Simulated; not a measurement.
# AgI (Fm-3m): settings compared

One crystal, AgI, is run at these levels: r2SCAN+D3(BJ), r2SCANh; tasks: atomic charges, single point.

Program: an electronic-structure code. These are calculated values, not measurements. Logs are shortened: lines on timing, memory, paths and dates and some standing lists are left out, and cuts for length are marked.

## Step 1: Starting point

The structure is cubic, space group Fm-3m (No. 225). The conventional cell has a = 6.169 Å, b = 6.169 Å, c = 6.169 Å, α = 90.00°, β = 90.00°, γ = 90.00°. I (site symmetry m-3m) is surrounded by 6 Ag at 3.08 Å. Ag (site symmetry m-3m) is surrounded by 6 I at 3.08 Å.

Measurements of this composition are mostly on another form, of space group No. 229.

## Step 2: Atomic charges, r2SCAN+D3(BJ), spin-orbit coupling, no magnetisation

run.py reads:

```python
import json

import ase.io
import numpy as np

import dft as az

atoms = ase.io.read("POSCAR", format="vasp")

calculation = (
    az.Crystal.from_ase(atoms)
    .calculation()
    .kpoints(4, 4, 4)
    .functional("r2scan", dispersion="d3bj")
    .pseudopotentials(kind="paw_fr")
    .spin("noncollinear", soc=True)
    .scf(extra_bands=1)
    .occupations(method="cold", width=0.3)
    .density()
    .potential()
    .output_files(volumetric_format="npy")
    .populations()
    .electron_localization_function()
    .bader_charges()
    .forces()
    .stress()
    .band_table(publish=True)
)
outcome = calculation.run(threads=2, events_out="events.jsonl")

report = outcome.report
for line in open("events.jsonl"):
    event = json.loads(line)
    if event["event"] == "scf_iter":
        d = event["data"]
        print(f"SCF {d['iter']:3d}  HF = {d['harris_foulkes_ev']:.6f} eV  dr2 = {d['dr2_ev']:.2e} eV")
    elif event["event"] in ("relax_step", "md_step"):
        d = event["data"]
        print(f"{event['event']} {d['step']:3d}  E = {d['lagrangian_ev']:.6f} eV")
np.set_printoptions(precision=5, suppress=True, linewidth=110)
print("converged:", report["converged"], "after", report["n_iterations"], "iterations")
print(f"free energy {report['free_energy_ev']:.6f} eV, Fermi level {report['fermi_energy_ev']:.4f} eV")
for key in ("band_edges_ev", "magnetization_mub", "site_moments_mub", "site_moments_nc_mub", "forces_ev_ang",
                "stress_gpa", "kpoints_frac", "eigenvalues_ev"):
    if report.get(key) is not None:
        print(key, np.array(report[key]), sep="\n")
```

POSCAR reads:

```
AgI
1.0
    0.0000000000      3.0845000000      3.0845000000
    3.0845000000      0.0000000000      3.0845000000
    3.0845000000      3.0845000000      0.0000000000
I Ag
1 1
Direct
    0.5000000000      0.5000000000      0.5000000000
    0.0000000000      0.0000000000      0.0000000000
```

Potentials or basis: built-in PAW.

Started as:

```console
$ python run.py
```

The program printed:

```text
DeckWarning: basis.ecutwfc = 500 eV, auto-derived from the records' recommended cutoffs: set by I (their level for a meta-GGA)
DeckWarning: the engine holds no damping parameters fitted to this dispersion correction and functional, so the run takes those fitted to r2scan beside the three-body term, which d3bj leaves out (hamiltonian.dispersion, under Limitations)
PlacementWarning: RAYON_NUM_THREADS=2 ignored (pool sized by the plan → 2); use plan(threads=…)
SCF   1  HF = -15113.876100 eV  dr2 = 2.21e+00 eV
SCF   2  HF = -15113.078126 eV  dr2 = 1.24e-01 eV
SCF   3  HF = -15113.093386 eV  dr2 = 1.21e-02 eV
SCF   4  HF = -15113.107610 eV  dr2 = 7.38e-04 eV
SCF   5  HF = -15113.110607 eV  dr2 = 2.61e-05 eV
SCF   6  HF = -15113.110578 eV  dr2 = 3.44e-06 eV
SCF   7  HF = -15113.110581 eV  dr2 = 1.41e-07 eV
SCF   8  HF = -15113.110589 eV  dr2 = 1.54e-09 eV
SCF   9  HF = -15113.143825 eV  dr2 = 3.54e-06 eV
SCF  10  HF = -15113.143827 eV  dr2 = 6.43e-06 eV
SCF  11  HF = -15113.143825 eV  dr2 = 8.96e-08 eV
converged: True after 11 iterations
free energy -15113.143825 eV, Fermi level 9.3778 eV
band_edges_ev
[8.77298 9.77887]
magnetization_mub
0.0
site_moments_nc_mub
[[0. 0. 0.]
 [0. 0. 0.]]
forces_ev_ang
[[-0.  0.  0.]
 [-0. -0. -0.]]
stress_gpa
[[-1.46829  0.      -0.     ]
 [ 0.      -1.46829 -0.     ]
 [-0.       0.      -1.46829]]
kpoints_frac
[[ 0.    0.    0.  ]
 [ 0.    0.    0.25]
 [ 0.    0.   -0.5 ]
 [ 0.    0.25  0.25]
 [ 0.    0.25 -0.5 ]
 [ 0.    0.25 -0.25]
 [ 0.   -0.5  -0.5 ]
 [ 0.25 -0.5  -0.25]]
eigenvalues_ev
[[-84.305   -84.305   -50.45155 -50.45155 -45.4571  -45.4571  -45.4571  -45.4571  -37.9094  -37.9094
  -37.9094  -37.9094  -36.19803 -36.19803 -36.19803 -36.19803 -36.19587 -36.19587  -4.55682  -4.55682
    5.0861    5.0861    5.0861    5.0861    5.61658   5.61658   5.61658   5.61658   5.6402    5.6402
    6.47803   6.47803   7.58464   7.58464   7.58464   7.58464  10.17945]
 [-84.30499 -84.30499 -50.45163 -50.45163 -45.45734 -45.45734 -45.45718 -45.45718 -37.90933 -37.90933
  -37.90925 -37.90925 -36.198   -36.198   -36.19783 -36.19783 -36.19573 -36.19573  -4.2901   -4.2901
    4.65732   4.65732   4.76799   4.76799   4.77609   4.77609   5.55048   5.55048   5.57521   5.57521
    6.10676   6.10676   7.71346   7.71346   8.21667   8.21667  12.15785]
 [-84.30499 -84.30499 -50.45171 -50.45171 -45.45758 -45.45758 -45.45726 -45.45726 -37.90925 -37.90925
  -37.9091  -37.9091  -36.19797 -36.19797 -36.19762 -36.19762 -36.19558 -36.19558  -3.98323  -3.98323
    3.60546   3.60546   4.42394   4.42394   4.47181   4.47181   5.56796   5.56796   5.63783   5.63783
    6.07125   6.07125   8.30213   8.30213   8.77298   8.77298  12.48757]
 [-84.305   -84.305   -50.45165 -50.45165 -45.45737 -45.45737 -45.45723 -45.45723 -37.90933 -37.90933
  -37.90922 -37.90922 -36.19794 -36.19794 -36.19788 -36.19788 -36.19568 -36.19568  -4.22892  -4.22892
    4.29044   4.29044   5.07565   5.07565   5.20575   5.20575   5.58872   5.58872   5.63409   5.63409
    6.55432   6.55432   6.94323   6.94323   7.20745   7.20745  11.86053]
 [-84.30499 -84.30499 -50.45173 -50.45173 -45.45754 -45.45754 -45.45735 -45.45735 -37.90924 -37.90924
  -37.90913 -37.90913 -36.1979  -36.1979  -36.19773 -36.19773 -36.19554 -36.19554  -3.95806  -3.95806
    4.16241   4.16241   4.66309   4.66309   4.73269   4.73269   5.5191    5.5191    5.66054   5.66054
    6.03758   6.03758   7.10343   7.10343   7.51545   7.51545  11.58162]
 [-84.305   -84.305   -50.45171 -50.45171 -45.4575  -45.4575  -45.45732 -45.45732 -37.90925 -37.90925
  -37.90915 -37.90915 -36.19793 -36.19793 -36.19773 -36.19773 -36.19559 -36.19559  -4.02616  -4.02616
    4.02206   4.02206   4.49554   4.49554   4.90049   4.90049   5.55354   5.55354   5.66057   5.66057
    6.28961   6.28961   6.60035   6.60035   8.43968   8.43968  13.10992]
 [-84.30499 -84.30499 -50.45175 -50.45175 -45.45758 -45.45758 -45.45736 -45.45736 -37.90926 -37.90926
  -37.90914 -37.90914 -36.19786 -36.19786 -36.19785 -36.19785 -36.19548 -36.19548  -3.9294   -3.9294
    4.55693   4.55693   5.06899   5.06899   5.40776   5.40776   5.60287   5.60287   5.87604   5.87604
    5.93277   5.93277   6.04552   6.04552   6.4794    6.4794    9.77887]
 [-84.30499 -84.30499 -50.45175 -50.45175 -45.45752 -45.45752 -45.45744 -45.45744 -37.90918 -37.90918
  -37.90916 -37.90916 -36.19785 -36.19785 -36.19776 -36.19776 -36.19549 -36.19549  -3.89028  -3.89028
    4.42112   4.42112   4.67007   4.67007   4.98073   4.98073   5.50492   5.50492   5.9054    5.9054
    5.96755   5.96755   6.22996   6.22996   6.77087   6.77087  12.04318]]
```

It took 16 s on 2 threads of Arm Neoverse V2, shared host; peak memory 0.74 GiB.

The run converged, but some of its settings lie outside the range that counts as converged (typed here: scf.n_extra_bands = 1; kpoints.mp_grid.grid = 4 × 4 × 4; scf.occupations.method = cold; scf.occupations.width = 0.3), so its numbers aren't taken as properties of the crystal.

What came out:

- Free energy: -15113.1438 eV
- Pressure: -1.5 GPa
- Band gap on the k mesh: 1.01 eV, indirect (least direct gap 2.59 eV)
- Bader charges: I -0.42; Ag +0.42 e

Caveat: the k mesh is coarse (spacing up to 0.44 Å⁻¹), so the values aren't converged; the PAW data sets were made with another functional, which shifts forces and pressure a little; the dispersion damping was fitted for another functional or another form of the correction.

## Step 3: Single point, r2SCANh, spin-orbit coupling, no magnetisation

Changes to run.py since step 2:

```diff
@@ -4,2 +4,3 @@
 import numpy as np
+import spglib
 
@@ -7,3 +8,5 @@
 
-atoms = ase.io.read("POSCAR", format="vasp")
+atoms = ase.io.read("AgI.cif")
+cell, frac, numbers = spglib.find_primitive((atoms.cell[:], atoms.get_scaled_positions(), atoms.numbers), symprec=1e-5)
+atoms = ase.Atoms(numbers, cell=cell, scaled_positions=frac, pbc=True)
 
@@ -12,8 +15,7 @@
     .calculation()
-    .kpoints(4, 4, 4)
-    .functional("r2scan", dispersion="d3bj")
+    .kpoints(5, 5, 5)
+    .functional("r2scanh")
     .pseudopotentials(kind="paw_fr")
     .spin("noncollinear", soc=True)
-    .scf(extra_bands=1)
-    .occupations(method="cold", width=0.3)
+    .occupations(method="fermi_dirac", width=0.05)
     .density()
@@ -21,5 +23,3 @@
     .output_files(volumetric_format="npy")
-    .populations()
     .electron_localization_function()
-    .bader_charges()
     .forces()
```

AgI.cif reads:

```cif
data_AgI
_cell_length_a 6.16900000
_cell_length_b 6.16900000
_cell_length_c 6.16900000
_cell_angle_alpha 90.00000000
_cell_angle_beta 90.00000000
_cell_angle_gamma 90.00000000
_space_group_name_H-M_alt 'Fm-3m'
_space_group_name_Hall '-F 4 2 3'
_space_group_IT_number 225
loop_
_space_group_symop_operation_xyz
'x,y,z'
'-x,-y,-z'
'-y,x,z'
'y,-x,-z'
'-x,-y,z'
'x,y,-z'
'y,-x,z'
'-y,x,-z'
'x,-y,-z'
'-x,y,z'
'-y,-x,-z'
'y,x,z'
'-x,y,-z'
'x,-y,z'
'y,x,-z'
'-y,-x,z'
'z,x,y'
'-z,-x,-y'
'z,-y,x'
'-z,y,-x'
'z,-x,-y'
'-z,x,y'
'z,y,-x'
'-z,-y,x'
'-z,x,-y'
'z,-x,y'
'-z,-y,-x'
'z,y,x'
'-z,-x,y'
'z,x,-y'
'-z,y,x'
'z,-y,-x'
'y,z,x'
'-y,-z,-x'
'x,z,-y'
'-x,-z,y'
'-y,z,-x'
'y,-z,x'
'-x,z,y'
'x,-z,-y'
'-y,-z,x'
'y,z,-x'
'-x,-z,-y'
'x,z,y'
'y,-z,-x'
'-y,z,x'
'x,-z,y'
'-x,z,-y'
'x,y+1/2,z+1/2'
'-x,-y+1/2,-z+1/2'
'-y,x+1/2,z+1/2'
'y,-x+1/2,-z+1/2'
[... 63 lines left out ...]
'-z+1/2,y,-x+1/2'
'z+1/2,-x,-y+1/2'
'-z+1/2,x,y+1/2'
'z+1/2,y,-x+1/2'
'-z+1/2,-y,x+1/2'
'-z+1/2,x,-y+1/2'
'z+1/2,-x,y+1/2'
'-z+1/2,-y,-x+1/2'
'z+1/2,y,x+1/2'
'-z+1/2,-x,y+1/2'
'z+1/2,x,-y+1/2'
'-z+1/2,y,x+1/2'
'z+1/2,-y,-x+1/2'
'y+1/2,z,x+1/2'
'-y+1/2,-z,-x+1/2'
'x+1/2,z,-y+1/2'
'-x+1/2,-z,y+1/2'
'-y+1/2,z,-x+1/2'
'y+1/2,-z,x+1/2'
'-x+1/2,z,y+1/2'
'x+1/2,-z,-y+1/2'
'-y+1/2,-z,x+1/2'
'y+1/2,z,-x+1/2'
'-x+1/2,-z,-y+1/2'
'x+1/2,z,y+1/2'
'y+1/2,-z,-x+1/2'
'-y+1/2,z,x+1/2'
'x+1/2,-z,y+1/2'
'-x+1/2,z,-y+1/2'
'x+1/2,y+1/2,z'
'-x+1/2,-y+1/2,-z'
'-y+1/2,x+1/2,z'
'y+1/2,-x+1/2,-z'
'-x+1/2,-y+1/2,z'
'x+1/2,y+1/2,-z'
'y+1/2,-x+1/2,z'
'-y+1/2,x+1/2,-z'
'x+1/2,-y+1/2,-z'
'-x+1/2,y+1/2,z'
'-y+1/2,-x+1/2,-z'
'y+1/2,x+1/2,z'
'-x+1/2,y+1/2,-z'
'x+1/2,-y+1/2,z'
'y+1/2,x+1/2,-z'
'-y+1/2,-x+1/2,z'
'z+1/2,x+1/2,y'
'-z+1/2,-x+1/2,-y'
'z+1/2,-y+1/2,x'
'-z+1/2,y+1/2,-x'
'z+1/2,-x+1/2,-y'
'-z+1/2,x+1/2,y'
'z+1/2,y+1/2,-x'
'-z+1/2,-y+1/2,x'
'-z+1/2,x+1/2,-y'
'z+1/2,-x+1/2,y'
'-z+1/2,-y+1/2,-x'
'z+1/2,y+1/2,x'
'-z+1/2,-x+1/2,y'
'z+1/2,x+1/2,-y'
'-z+1/2,y+1/2,x'
'z+1/2,-y+1/2,-x'
'y+1/2,z+1/2,x'
'-y+1/2,-z+1/2,-x'
'x+1/2,z+1/2,-y'
'-x+1/2,-z+1/2,y'
'-y+1/2,z+1/2,-x'
'y+1/2,-z+1/2,x'
'-x+1/2,z+1/2,y'
'x+1/2,-z+1/2,-y'
'-y+1/2,-z+1/2,x'
'y+1/2,z+1/2,-x'
'-x+1/2,-z+1/2,-y'
'x+1/2,z+1/2,y'
'y+1/2,-z+1/2,-x'
'-y+1/2,z+1/2,x'
'x+1/2,-z+1/2,y'
'-x+1/2,z+1/2,-y'
loop_
_atom_site_label
_atom_site_type_symbol
_atom_site_symmetry_multiplicity
_atom_site_Wyckoff_symbol
_atom_site_fract_x
_atom_site_fract_y
_atom_site_fract_z
_atom_site_occupancy
I1 I 4 b 0.5000000000 0.0000000000 0.0000000000 1
Ag1 Ag 4 a 0.0000000000 0.0000000000 0.0000000000 1
```

Potentials or basis: built-in PAW.

Started as:

```console
$ python run.py
```

It took 2.6 min on 2 threads of Arm Neoverse V2, shared host; peak memory 2.5 GiB.

The run converged. Its results:

| Property | Result |
| --- | --- |
| Free energy | -15111.8518 eV |
| Pressure | -0.6 GPa |
| Band gap on the k mesh | 2.13 eV, indirect (least direct gap 3.18 eV) |

Levels at points of the mesh, in eV from the valence-band top:
| k point | band 32 | band 33 | band 34 | band 35 | band 36 | band 37 | band 38 | band 39 | band 40 | band 41 |
| --- | --- | --- | --- | --- | --- | --- | --- | --- | --- | --- |
| (0.00, 0.00, 0.00) | -2.20 | -1.05 | -1.05 | -1.05 | -1.05 | 2.13 | 2.13 | 9.18 | 9.18 | 9.18 |

Caveat: odd divisions of the mesh miss points on the zone boundary, where band edges often lie, so the gap on the mesh can be too wide; the PAW data sets were made with another functional, which shifts forces and pressure a little; the thresholds are loose for stress. A k mesh can miss the band edges.
